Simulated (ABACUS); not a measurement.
# SrNbO3 (Pm-3m) in ABACUS: reference runs

Aim: a first look at SrNbO3 with PBEsol, on the cell as given and on a disturbed one.

Program: ABACUS 3.10.1. These are calculated values, not measurements. Logs are shortened: lines on timing, memory, paths and dates and some standing lists are left out, and cuts for length are marked.

**1. The structure**

The structure is cubic, space group Pm-3m (No. 221). Conventional cell: a = 4.070 Å, b = 4.070 Å, c = 4.070 Å, α = 90.00°, β = 90.00°, γ = 90.00°. Around Nb (site symmetry m-3m) lie 6 O at 2.03 Å. Sr (site symmetry m-3m) has 12 O at 2.88 Å as nearest neighbours. Around O (site symmetry 4/mmm) lie 2 Nb at 2.03 Å.

The cell comes from a database or a generator and needn't be the stable form of this composition.

**2. Single point, PBEsol**

Input file INPUT:

```
INPUT_PARAMETERS
suffix              SrNbO3
calculation         scf
basis_type          pw
pseudo_dir          ./
symmetry            1
dft_functional      pbesol
ecutwfc             84
pseudo_rcut         7
nspin               1
nbands              26
ks_solver           dav
smearing_method     fd
smearing_sigma      0.00367493
scf_thr             1e-08
scf_nmax            100
mixing_type         broyden
mixing_beta         0.7
cal_force           1
cal_stress          1
kpar                4
```

Input file STRU:

```
ATOMIC_SPECIES
Nb 92.9064 Nb.upf
Sr 87.6200 Sr.upf
O 15.9990 O.upf

LATTICE_CONSTANT
1.8897261246

LATTICE_VECTORS
4.0696897567 0.0000000000 0.0000000000
0.0000000000 4.0696897567 0.0000000000
0.0000000000 0.0000000000 4.0696897567

ATOMIC_POSITIONS
Direct

Nb
0.0
1
0.0000000000 0.0000000000 0.0000000000 1 1 1

Sr
0.0
1
0.5000000000 0.5000000000 0.5000000000 1 1 1

O
0.0
3
0.5000000000 0.0000000000 0.0000000000 1 1 1
0.0000000000 0.0000000000 0.5000000000 1 1 1
0.0000000000 0.5000000000 0.0000000000 1 1 1
```

Input file KPT:

```
K_POINTS
0
Gamma
7 7 7 0 0 0
```

Potentials or basis: PseudoDojo NC SR 0.4.1 PBEsol standard, plane waves.

Run with:

```console
> OMP_NUM_THREADS=1 mpirun -np 4 abacus > log
```

running log:

```text
ABACUS v3.10.1

               Atomic-orbital Based Ab-initio Computation at UStc

 ------------------------------------------------------------------------------------

 READING GENERAL INFORMATION
                           global_out_dir = OUT.SrNbO3/
                           global_in_card = INPUT
                               pseudo_dir = ./
                              orbital_dir =
                                    DSIZE = 4
                                    GSIZE = 1

 READING UNITCELL INFORMATION
                                    ntype = 3
                  lattice constant (Bohr) = 1.88973
              lattice constant (Angstrom) = 1

 READING ATOM TYPE 1
                               atom label = Nb
                      L=0, number of zeta = 1
                      L=1, number of zeta = 1
                      L=2, number of zeta = 1
             number of atom for this type = 1

 READING ATOM TYPE 2
                               atom label = Sr
                      L=0, number of zeta = 1
                      L=1, number of zeta = 1
                      L=2, number of zeta = 1
             number of atom for this type = 1

 READING ATOM TYPE 3
                               atom label = O
                      L=0, number of zeta = 1
                      L=1, number of zeta = 1
                      L=2, number of zeta = 1
             number of atom for this type = 3

                        TOTAL ATOM NUMBER = 5
DIRECT COORDINATES
    atom                   x                   y                   z     mag                  vx                  vy                  vz
taud_Nb1            0.0000000000        0.0000000000        0.0000000000  0.0000        0.0000000000        0.0000000000        0.0000000000
taud_Sr1            0.5000000000        0.5000000000        0.5000000000  0.0000        0.0000000000        0.0000000000        0.0000000000
taud_O1            0.5000000000        0.0000000000        0.0000000000  0.0000        0.0000000000        0.0000000000        0.0000000000
taud_O2            0.0000000000        0.0000000000        0.5000000000  0.0000        0.0000000000        0.0000000000        0.0000000000
taud_O3            0.0000000000        0.5000000000        0.0000000000  0.0000        0.0000000000        0.0000000000        0.0000000000

                          Volume (Bohr^3) = 454.863
                             Volume (A^3) = 67.4036

 Lattice vectors: (Cartesian coordinate: in unit of a_0)
             +4.06969                  +0                  +0
                   +0            +4.06969                  +0
                   +0                  +0            +4.06969
 Reciprocal vectors: (Cartesian coordinate: in unit of 2 pi/a_0)
            +0.245719                  -0                  +0
                   -0           +0.245719                  -0
                   +0                  -0           +0.245719
 The esolver type has been set to : ksdft_pw

                PAO radial cut off (Bohr) = 7

 Read in pseudopotential file is Nb.upf
                     pseudopotential type = NC
          exchange-correlation functional = PBESOL
                 nonlocal core correction = 1
                        valence electrons = 13
                                     lmax = 2
                           number of zeta = 4
                     number of projectors = 6
                           L of projector = 0
[... 5 lines left out ...]
                PAO radial cut off (Bohr) = 7

 Read in pseudopotential file is Sr.upf
                     pseudopotential type = NC
          exchange-correlation functional = PBESOL
                 nonlocal core correction = 1
                        valence electrons = 10
                                     lmax = 2
                           number of zeta = 3
                     number of projectors = 6
                           L of projector = 0
[... 5 lines left out ...]
                PAO radial cut off (Bohr) = 7

 Read in pseudopotential file is O.upf
                     pseudopotential type = NC
          exchange-correlation functional = PBESOL
                 nonlocal core correction = 1
                        valence electrons = 6
                                     lmax = 2
                           number of zeta = 2
                     number of projectors = 5
                           L of projector = 0
                           L of projector = 0
                           L of projector = 1
                           L of projector = 1
                           L of projector = 2
     initial pseudo atomic orbital number = 27

 SETUP THE ELECTRONS NUMBER
            electron number of element Nb = 13
      total electron number of element Nb = 13
            electron number of element Sr = 10
      total electron number of element Sr = 10
             electron number of element O = 6
       total electron number of element O = 18
            AUTOSET number of electrons:  = 41
                           occupied bands = 21
                                   NBANDS = 26
                                   NLOCAL = 45

%%%%%%%%%%%%%%%%%%%%%%%%%%%%%%%%%%%%%%%%%%%%%%%%%%%%%%%%%%%%%%%%%%%%%%%%%%%%%%%%%%%%%%%%%%%%%%%%%%%%%%%%%%
 Warning: the number of valence electrons in pseudopotential > 5 for Nb: [Kr] 4d4 5s1
 Warning: the number of valence electrons in pseudopotential > 2 for Sr: [Kr] 5s2
 Pseudopotentials with additional electrons can yield (more) accurate outcomes, but may be less efficient.
 If you're confident that your chosen pseudopotential is appropriate, you can safely ignore this warning.
%%%%%%%%%%%%%%%%%%%%%%%%%%%%%%%%%%%%%%%%%%%%%%%%%%%%%%%%%%%%%%%%%%%%%%%%%%%%%%%%%%%%%%%%%%%%%%%%%%%%%%%%%%

 SETUP THE PLANE WAVE BASIS
 energy cutoff for charge/potential (unit:Ry) = 336
            fft grid for charge/potential = [ 45, 45, 45 ]
[... 31 lines left out ...]
                                   NORM_A = 4.06969
                                   NORM_B = 4.06969
                                   NORM_C = 4.06969
                           ALPHA (DEGREE) = 90
                           BETA  (DEGREE) = 90
                           GAMMA (DEGREE) = 90

 The lattice vectors have been changed (STRU_SIMPLE.cif)

(for optimal symmetric configuration:)
                             BRAVAIS TYPE = 1
                     BRAVAIS LATTICE NAME = 01. Cubic P (simple)
                                    ibrav = 1
                                    IBRAV = 1
                                  BRAVAIS = SIMPLE CUBIC
                       LATTICE CONSTANT A = 4.06969
Original cell was already a primitive cell.
                        ROTATION MATRICES = 48
              PURE POINT GROUP OPERATIONS = 48
                   SPACE GROUP OPERATIONS = 48
                              POINT GROUP = O_h
               POINT GROUP IN SPACE GROUP = O_h

 SETUP K-POINTS
                                    nspin = 1
                   Input type of k points = Monkhorst-Pack(Gamma)
                                   nkstot = 343
                       right hand lattice = 1
(for reciprocal lattice: )
                             BRAVAIS TYPE = 1
                     BRAVAIS LATTICE NAME = 01. Cubic P (simple)
                                    ibrav = 1
                       right hand lattice = 1
(for k-lattice: )
                             BRAVAIS TYPE = 1
                     BRAVAIS LATTICE NAME = 01. Cubic P (simple)
                                    ibrav = 1
                       right hand lattice = 1
                        ROTATION MATRICES = 48
                               nkstot_ibz = 20
K-POINTS REDUCTION ACCORDING TO SYMMETRY
     IBZ    DIRECT_X    DIRECT_Y    DIRECT_Z  WEIGHT  ibz2bz
       1  0.00000000  0.00000000  0.00000000  0.0029       0
       2  0.14285714  0.00000000  0.00000000  0.0175       1
       3  0.28571429  0.00000000  0.00000000  0.0175       2
       4  0.42857143  0.00000000  0.00000000  0.0175       3
       5  0.14285714  0.14285714  0.00000000  0.0350       8
       6  0.28571429  0.14285714  0.00000000  0.0700       9
[... 12 lines left out ...]
      19  0.42857143  0.28571429  0.42857143  0.0700     122
      20  0.42857143  0.42857143  0.42857143  0.0233     171

                               nkstot now = 20
[... K-POINTS DIRECT COORDINATES: 20 rows ...]

           k-point number in this process = 5
       minimum distributed K point number = 5
[... stars of the k points ...]

[... K-POINTS CARTESIAN COORDINATES: 5 rows ...]

[... K-POINTS DIRECT COORDINATES: 5 rows ...]

 SETUP PLANE WAVES FOR WAVE FUNCTIONS
     energy cutoff for wavefunc (unit:Ry) = 84
              fft grid for wave functions = [ 45, 45, 45 ]
                    number of plane waves = 6619
                         number of sticks = 421

 PARALLEL PW FOR WAVE FUNCTIONS
     PROC   COLUMNS(POT)             PW
        1            421           6619
 --------------- sum -------------------
        1            421           6619

 SETUP NONLOCAL PSEUDOPOTENTIALS IN PLANE WAVE BASIS
 Nb non-local projectors:
 projector 1 L=0
 projector 2 L=0
 projector 3 L=1
 projector 4 L=1
 projector 5 L=2
 projector 6 L=2
 Sr non-local projectors:
 projector 1 L=0
 projector 2 L=0
 projector 3 L=1
 projector 4 L=1
 projector 5 L=2
 projector 6 L=2
 O non-local projectors:
 projector 1 L=0
 projector 2 L=0
 projector 3 L=1
 projector 4 L=1
 projector 5 L=2
      TOTAL NUMBER OF NONLOCAL PROJECTORS = 75

 Init Non-Local PseudoPotential table :
 Init Non-Local-Pseudopotential done.

                                     npwx = 5926

 Make real space PAO into reciprocal space.
       max mesh points in Pseudopotential = 701
     dq(describe PAO in reciprocal space) = 0.01
                                    max q = 1104

 number of pseudo atomic orbitals for Nb is 4
WARNING: norm of atomic wavefunction # 3 of atomic type Nb is 0.997934, renormalized
WARNING: norm of atomic wavefunction # 4 of atomic type Nb is 0.98691, renormalized

 number of pseudo atomic orbitals for Sr is 3
WARNING: norm of atomic wavefunction # 3 of atomic type Sr is 0.96965, renormalized

 number of pseudo atomic orbitals for O is 2
WARNING: norm of atomic wavefunction # 2 of atomic type O is 0.999978, renormalized

 -------------------------------------------
 SELF-CONSISTENT
 -------------------------------------------
                                 init_chg = atomic

 PW ALGORITHM --------------- ION=   1  ELEC=   1--------------------------------

 Density error is 1.76448649607
                          Error Threshold = 0.01
----------------------------------------------------------
     Energy           Rydberg                 eV
----------------------------------------------------------
 E_KohnSham     -291.5905865650      -3967.2934604456
 E_Harris       -289.1312587698      -3933.8325891812
 E_Fermi        1.0332856866         14.0585729997
----------------------------------------------------------
[... 99 lines left out ...]
 Density error is 2.03565049608e-10
                          Error Threshold = 5.18947761825e-11
----------------------------------------------------------
     Energy           Rydberg                 eV
----------------------------------------------------------
 E_KohnSham     -292.3988701172      -3978.2907223556
 E_KS(sigma->0) -292.3985369799      -3978.2861897904
 E_Harris       -292.3987461496      -3978.2890356905
 E_band         -13.1112241772       -178.3873565657
 E_one_elec     -65.5700779741       -892.1266787518
 E_Hartree      56.2419831636        765.2114378446
 E_xc           -67.4050858546       -917.0932418017
 E_Ewald        -215.6650231775      -2934.2731745163
 E_entropy(-TS) -0.0006662746        -0.0090651304
 E_descf        0.0000000000         0.0000000000
 E_exx          0.0000000000         0.0000000000
 E_Fermi        0.9539234763         12.9787947342
----------------------------------------------------------

 charge density convergence is achieved
 final etot is -3978.2907224 eV
 EFERMI = 12.978794734 eV

 STATE ENERGY(eV) AND OCCUPATIONS    NSPIN == 1
 1/5 kpoint (Cartesian) = 0.0000 0.0000 0.0000 (5887 pws)
       1       -43.5273     0.00583090
       2       -23.2776     0.00583090
       3       -19.7382     0.00583090
       4       -19.7382     0.00583090
       5       -19.7382     0.00583090
       6       -7.23541     0.00583090
[... 130 lines left out ...]
      25        15.3868    8.49135e-23
      26        15.3915    7.73310e-23

------------------------------------------------------------------------------------------
 TOTAL-FORCE (eV/Angstrom)
------------------------------------------------------------------------------------------
                       Nb1         0.0000000000         0.0000000000         0.0000000000
                       Sr1         0.0000000000         0.0000000000         0.0000000000
                        O1         0.0000000000         0.0000000000         0.0000000000
                        O2         0.0000000000         0.0000000000         0.0000000000
                        O3         0.0000000000         0.0000000000         0.0000000000
------------------------------------------------------------------------------------------

----------------------------------------------------------------
 TOTAL-STRESS (KBAR)
----------------------------------------------------------------
       -70.1964410319        -0.0000000000         0.0000000000
        -0.0000000000       -70.1964410319         0.0000000000
         0.0000000000         0.0000000000       -70.1964410319
----------------------------------------------------------------
 TOTAL-PRESSURE: -70.196441 KBAR

 --------------------------------------------
 !FINAL_ETOT_IS -3978.2907223556258032 eV
 --------------------------------------------
```

Wall time 10 s (4 MPI ranks of Intel Xeon 6975P-C (Granite Rapids), shared host); peak memory 0.52 GiB.

What came out:

```yaml
Free_energy: -3978.2907 eV
Pressure: -7.0 GPa
Band_gap_on_the_k_mesh: none (metal or under the smearing width)
```

Levels at points of the mesh, in eV from the Fermi level:
```tsv
k point	band 18	band 19	band 20	band 21	band 22	band 23
(0.00, 0.00, 0.00)	-3.87	-3.87	-3.87	-1.08	-1.08	-1.08
```

Caveat: an odd number of electrons without spin polarisation forces a metal; a magnetic or distorted state may lie lower.

(Continued in part 2 of 2.)
